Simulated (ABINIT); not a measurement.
# Cu2O (Cuprite) (Pn-3m) in ABINIT: reference runs

How does Cu2O (Cuprite) come out in PBE? The cell is run as given.

All numbers are computed with ABINIT 10.8.3 (patched build); they aren't measurements. Logs are shortened: lines on timing, memory, paths and dates and some standing lists are left out, and cuts for length are marked. The log counts tension as positive stress, the text compression.

**Experimental background.**

“Importance of surface oxygen vacancies for ultrafast hot carrier relaxation and transport in Cu2O”, 2021, arxiv:2103.03167 quotes, for a bulk crystal of Cu2O: band gap 2.17 eV (direct).

The results are compared with them further down.

## 1. The crystal as given

Symmetry: Pn-3m, No. 224, cubic system. Conventional cell: a = 4.260 Å, b = 4.260 Å, c = 4.260 Å, α = 90.00°, β = 90.00°, γ = 90.00°. Around Cu (site symmetry -3m) lie 2 O at 1.84 Å. O (site symmetry -43m) has 4 Cu at 1.84 Å as nearest neighbours.

## 2. Single point, PBE

run.abi reads:

```
# Pseudopotentials
pp_dirpath "./"
pseudos "Cu.GGA_PBE-JTH.xml, O.GGA_PBE-JTH.xml"

# Structure
structure "poscar:POSCAR"
natom 6

# Plane-wave basis
ecut 26.0
pawecutdg 48.0

# k points
kptopt 1
ngkpt 6 6 6
nshiftk 1
shiftk 0.0 0.0 0.0

# Exchange and correlation
ixc 11

# Bands and occupations
nband 53
occopt 3
tsmear 0.05 eV

# SCF cycle
nstep 100
tolvrs 1.0e-9

# Output
iomode 3
prtwf 0
prteig 0
prtebands 0
enunit 1
prtden 1
prtvha 1
prtvclmb 1
prtpot 1
```

POSCAR reads:

```
Cu2O
1.0
    4.2600000000      0.0000000000      0.0000000000
    0.0000000000      4.2600000000      0.0000000000
    0.0000000000      0.0000000000      4.2600000000
Cu O
4 2
Direct
    0.7500000000      0.2500000000      0.7500000000  Cu
    0.7500000000      0.7500000000      0.2500000000  Cu
    0.2500000000      0.7500000000      0.7500000000  Cu
    0.2500000000      0.2500000000      0.2500000000  Cu
    0.5000000000      0.5000000000      0.5000000000  O
    0.0000000000      0.0000000000      0.0000000000  O
```

Potentials or basis: JTH PAW PBE v2.0.

The run is started by

```console
$ abinit run.abi > log 2>&1
```

run.abo:

```text
.Version 10.8.3 of ABINIT
 Symmetries : space group Pn -3 m (#224); Bravais cP (primitive cubic)
================================================================================
 Values of the parameters that define the memory need of the present run
     intxc =       0    ionmov =       0      iscf =      17    lmnmax =      18
     lnmax =       6     mgfft =      40  mpssoang =       3    mqgrid =    3001
     natom =       6  nloc_mem =       2    nspden =       1   nspinor =       1
    nsppol =       1      nsym =      48    n1xccc =       1    ntypat =       2
    occopt =       3   xclevel =       2
       mpw =        3328          nfft =       64000          nkpt =          20
 PAW method is used; the additional fine FFT grid is defined by:
   mgfftf=        54    nfftf =    157464
================================================================================
================================================================================

--------------------------------------------------------------------------------
------------- Echo of variables that govern the present computation ------------
--------------------------------------------------------------------------------
 -outvars: echo values of preprocessed input variables --------
            acell      1.0000000000E+00  1.0000000000E+00  1.0000000000E+00 Bohr
              amu      6.35460000E+01  1.59994000E+01
             ecut      2.60000000E+01 Hartree
           enunit           1
              ixc          11
         kptrlatt        6    0    0      0    6    0      0    0    6
          kptrlen      4.83013998E+01
            natom           6
            nband          53
            ngfft          40      40      40
          ngfftdg          54      54      54
             nkpt          20
            nstep         100
             nsym          48
           ntypat           2
           occopt           3
        pawecutdg      4.80000000E+01 Hartree
         pawxcdev           0
        prtebands           0
           prteig           0
           prtpot           1
         prtvclmb           1
           prtvha           1
            prtwf           0
            rprim      8.0502332964E+00  0.0000000000E+00  0.0000000000E+00
                       0.0000000000E+00  8.0502332964E+00  0.0000000000E+00
                       0.0000000000E+00  0.0000000000E+00  8.0502332964E+00
          spgroup         224
           tolvrs      1.00000000E-09
           tsmear      1.83746611E-03 Hartree
            typat      1  1  1  1  2  2
           useylm           1
           xangst      3.1950000000E+00  1.0650000000E+00  3.1950000000E+00
                       3.1950000000E+00  3.1950000000E+00  1.0650000000E+00
                       1.0650000000E+00  3.1950000000E+00  3.1950000000E+00
                       1.0650000000E+00  1.0650000000E+00  1.0650000000E+00
                       2.1300000000E+00  2.1300000000E+00  2.1300000000E+00
                       0.0000000000E+00  0.0000000000E+00  0.0000000000E+00
            xcart      6.0376749723E+00  2.0125583241E+00  6.0376749723E+00
                       6.0376749723E+00  6.0376749723E+00  2.0125583241E+00
                       2.0125583241E+00  6.0376749723E+00  6.0376749723E+00
                       2.0125583241E+00  2.0125583241E+00  2.0125583241E+00
                       4.0251166482E+00  4.0251166482E+00  4.0251166482E+00
                       0.0000000000E+00  0.0000000000E+00  0.0000000000E+00
             xred      7.5000000000E-01  2.5000000000E-01  7.5000000000E-01
                       7.5000000000E-01  7.5000000000E-01  2.5000000000E-01
                       2.5000000000E-01  7.5000000000E-01  7.5000000000E-01
                       2.5000000000E-01  2.5000000000E-01  2.5000000000E-01
                       5.0000000000E-01  5.0000000000E-01  5.0000000000E-01
                       0.0000000000E+00  0.0000000000E+00  0.0000000000E+00
            znucl       29.00000    8.00000

================================================================================

 chkinp: Checking input parameters for consistency.

================================================================================
== DATASET  1 ==================================================================

--- !DatasetInfo
iteration_state: {dtset: 1, }
dimensions: {natom: 6, nkpt: 20, mband: 53, nsppol: 1, nspinor: 1, nspden: 1, mpw: 3328, }
cutoff_energies: {ecut:  26.0, pawecutdg:  48.0, }
electrons: {nelect:   8.80000000E+01, charge:   0.00000000E+00, occopt:   3.00000000E+00, tsmear:   1.83746611E-03, }
[... 126 lines left out ...]
 reduced coordinates (array xred) for    6 atoms
       0.750000000000      0.250000000000      0.750000000000
       0.750000000000      0.750000000000      0.250000000000
       0.250000000000      0.750000000000      0.750000000000
       0.250000000000      0.250000000000      0.250000000000
       0.500000000000      0.500000000000      0.500000000000
       0.000000000000      0.000000000000      0.000000000000
 rms dE/dt=  0.0000E+00; max dE/dt=  0.0000E+00; dE/dt below (all hartree)
    1       0.000000000000      0.000000000000      0.000000000000
    2       0.000000000000      0.000000000000      0.000000000000
    3       0.000000000000      0.000000000000      0.000000000000
    4       0.000000000000      0.000000000000      0.000000000000
    5       0.000000000000      0.000000000000      0.000000000000
    6       0.000000000000      0.000000000000      0.000000000000

 cartesian coordinates (angstrom) at end:
    1      3.19500000000000     1.06500000000000     3.19500000000000
    2      3.19500000000000     3.19500000000000     1.06500000000000
    3      1.06500000000000     3.19500000000000     3.19500000000000
    4      1.06500000000000     1.06500000000000     1.06500000000000
    5      2.13000000000000     2.13000000000000     2.13000000000000
    6      0.00000000000000     0.00000000000000     0.00000000000000

 cartesian forces (hartree/bohr) at end:
    1     -0.00000000000000    -0.00000000000000    -0.00000000000000
    2     -0.00000000000000    -0.00000000000000    -0.00000000000000
    3     -0.00000000000000    -0.00000000000000    -0.00000000000000
    4     -0.00000000000000    -0.00000000000000    -0.00000000000000
    5     -0.00000000000000    -0.00000000000000    -0.00000000000000
    6     -0.00000000000000    -0.00000000000000    -0.00000000000000
 frms,max,avg= 0.0000000E+00 0.0000000E+00   0.000E+00  0.000E+00  0.000E+00 h/b

 cartesian forces (eV/Angstrom) at end:
    1     -0.00000000000000    -0.00000000000000    -0.00000000000000
    2     -0.00000000000000    -0.00000000000000    -0.00000000000000
    3     -0.00000000000000    -0.00000000000000    -0.00000000000000
    4     -0.00000000000000    -0.00000000000000    -0.00000000000000
    5     -0.00000000000000    -0.00000000000000    -0.00000000000000
    6     -0.00000000000000    -0.00000000000000    -0.00000000000000
 frms,max,avg= 0.0000000E+00 0.0000000E+00   0.000E+00  0.000E+00  0.000E+00 e/A
 length scales=  1.000000000000  1.000000000000  1.000000000000 bohr
              =  0.529177210544  0.529177210544  0.529177210544 angstroms
 Fermi (or HOMO) energy (eV) =   4.93899   Average Vxc (eV)= -10.58194
 Eigenvalues (   eV  ) for nkpt=  20  k points:
 kpt#   1, nband= 53, wtk=  0.00463, kpt=  0.0000  0.0000  0.0000 (reduced coord)
-107.47629 -107.47469 -107.47469 -107.47469  -65.02573  -65.01167  -65.01167  -65.01167
 -64.79772  -64.79772  -64.79009  -64.79009  -64.79009  -64.78670  -64.78670  -64.78670
 -15.58438  -14.85403   -2.66458   -2.66458   -2.66458   -0.27138   -0.23929   -0.23929
  -0.23929    1.59852    1.59852    1.72687    1.72687    1.72687    2.60918    2.60918
   2.72294    2.72294    2.72294    2.86640    2.86640    2.86640    3.06344    3.06344
   3.06344    4.62321    4.62321    4.62321    5.15840    5.81576    5.81576   12.54190
  12.54190   12.54190   13.89755   13.89755   13.89755
 prteigrs : prtvol=0 or 1, do not print more k-points.

--- !EnergyTerms
iteration_state     : {dtset: 1, }
comment             : Components of total free energy in Hartree
kinetic             :  5.90399023841807E+01
hartree             :  2.16288740586091E+02
xc                  : -1.66701359043577E+01
Ewald energy        : -4.50188719933663E+02
psp_core            :  2.66561294272466E+01
local_psp           : -5.32532064327665E+02
PAW spherical_terms : -1.26678867842763E+02
internal            : -8.24085015610930E+02
'-kT*entropy'       : -3.08183581807766E-06
total_energy        : -8.24085018692766E+02
total_energy_eV     : -2.24244957431753E+04
...

--- !EnergyTermsDC
iteration_state     : {dtset: 1, }
comment             : '"Double-counting" decomposition of free energy'
band_energy         : -8.79279535497285E+01
Ewald energy        : -4.50188719933663E+02
psp_core            :  2.66561294272466E+01
xc_dc               : -2.11404544167449E+02
PAW spherical_terms : -1.01219929393816E+02
internal            : -8.24085017617410E+02
'-kT*entropy'       : -3.08183581807766E-06
total_energy_dc     : -8.24085020699246E+02
total_energy_dc_eV  : -2.24244957977744E+04
...

--- !EnergyTermsWithPAWCore
iteration_state     : {dtset: 1, }
comment             : 'Components of total free energy, including PAW core contributions'
Total energy        : -6.77040199694733E+03
Total energy DC     : -6.77040199895381E+03
Total energy (eV)   : -1.84232023779495E+05
Total energy DC (eV): -1.84232023834094E+05
...

 Cartesian components of stress tensor (hartree/bohr^3)
  sigma(1 1)= -1.10474970E-04  sigma(3 2)=  0.00000000E+00
  sigma(2 2)= -1.10474970E-04  sigma(3 1)=  0.00000000E+00
  sigma(3 3)= -1.10474970E-04  sigma(2 1)=  0.00000000E+00

-Cartesian components of stress tensor (GPa)         [Pressure=  3.2503E+00 GPa]
- sigma(1 1)= -3.25028584E+00  sigma(3 2)=  0.00000000E+00
- sigma(2 2)= -3.25028584E+00  sigma(3 1)=  0.00000000E+00
- sigma(3 3)= -3.25028584E+00  sigma(2 1)=  0.00000000E+00

== END DATASET(S) ==============================================================
================================================================================

 -outvars: echo values of variables after computation  --------
            acell      1.0000000000E+00  1.0000000000E+00  1.0000000000E+00 Bohr
           etotal     -8.2408502070E+02
            fcart     -0.0000000000E+00 -0.0000000000E+00 -0.0000000000E+00
                      -0.0000000000E+00 -0.0000000000E+00 -0.0000000000E+00
                      -0.0000000000E+00 -0.0000000000E+00 -0.0000000000E+00
                      -0.0000000000E+00 -0.0000000000E+00 -0.0000000000E+00
                      -0.0000000000E+00 -0.0000000000E+00 -0.0000000000E+00
                      -0.0000000000E+00 -0.0000000000E+00 -0.0000000000E+00
            rprim      8.0502332964E+00  0.0000000000E+00  0.0000000000E+00
                       0.0000000000E+00  8.0502332964E+00  0.0000000000E+00
                       0.0000000000E+00  0.0000000000E+00  8.0502332964E+00
           strten     -1.1047497039E-04 -1.1047497039E-04 -1.1047497039E-04
                       0.0000000000E+00  0.0000000000E+00  0.0000000000E+00
           xangst      3.1950000000E+00  1.0650000000E+00  3.1950000000E+00
                       3.1950000000E+00  3.1950000000E+00  1.0650000000E+00
                       1.0650000000E+00  3.1950000000E+00  3.1950000000E+00
                       1.0650000000E+00  1.0650000000E+00  1.0650000000E+00
                       2.1300000000E+00  2.1300000000E+00  2.1300000000E+00
                       0.0000000000E+00  0.0000000000E+00  0.0000000000E+00
             xred      7.5000000000E-01  2.5000000000E-01  7.5000000000E-01
                       7.5000000000E-01  7.5000000000E-01  2.5000000000E-01
                       2.5000000000E-01  7.5000000000E-01  7.5000000000E-01
                       2.5000000000E-01  2.5000000000E-01  2.5000000000E-01
                       5.0000000000E-01  5.0000000000E-01  5.0000000000E-01
                       0.0000000000E+00  0.0000000000E+00  0.0000000000E+00
 Calculation completed.
```

Wall time 3 min (1 thread of Arm Neoverse V1, shared host); peak memory 0.24 GiB.

What came out:

- Free energy: -22424.4958 eV
- Pressure: 3.3 GPa
- Band gap on the k mesh: 0.54 eV, direct
- Valence electrons inside the program's atomic spheres: Cu 17.37; O 4.63

Levels at points of the mesh, in eV from the valence-band top:
```
           k point  band 41  band 42  band 43  band 44  band 45  band 46  band 47  band 48
(0.00, 0.00, 0.00)    -1.56     0.00     0.00     0.00     0.54     1.19     1.19     7.92
(0.50, 0.00, 0.00)    -1.20    -1.20    -0.39    -0.39     2.25     2.25     4.20     4.20
(0.50, 0.50, 0.00)    -1.22    -1.22    -0.66    -0.66     1.90     1.90     3.83     3.83
(0.50, 0.50, 0.50)    -0.98    -0.57    -0.57    -0.57     2.41     2.41     2.41     4.87
```

(Part 1 of 2 ends here.)
